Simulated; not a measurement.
**NbC (Niobocarbide): the effect of target pressure**

The system is NbC (Niobocarbide).

```
CELL_PARAMETERS angstrom
0.00000 2.23455 2.23455
2.23455 0.00000 2.23455
2.23455 2.23455 0.00000
ATOMIC_POSITIONS crystal
Nb 0.00000 0.00000 0.00000
C 0.50000 0.50000 0.50000
```

Alike in all runs:

| Property | Result |
| --- | --- |
| Program | unnamed code |
| Task | relaxation of cell and atoms |
| Functional | PBEsol |
| Potentials or basis | all-electron LAPW, scalar-relativistic |
| Basis error allowed | 0.001 eV/atom |
| k mesh | 10 × 10 × 10 |
| Occupations | fermi-dirac, width 0.05 eV |
| Spin | no spin polarisation |

Each run relaxes the cell or the atoms first.

**Question.** One run gave: relaxed volume 10.84 Å³/atom. Which target pressure did it use?
A. 5 GPa
B. 0 GPa
C. 20 GPa
D. 10 GPa
E. 30 GPa

**Answer.** A.

```csv
target pressure,relaxed volume (Å³/atom)
0 GPa,11.01
5 GPa,10.84
10 GPa,10.69
20 GPa,10.41
30 GPa,10.17
```

Timing: 5 timed runs behind this (PBEsol cell relaxation; inputs of 2 atoms) took 16 to 21 s of wall time each (median 18 s), on one thread of Intel Xeon Platinum 8488C (Sapphire Rapids). The hosts were shared with other jobs. The program was a development build.
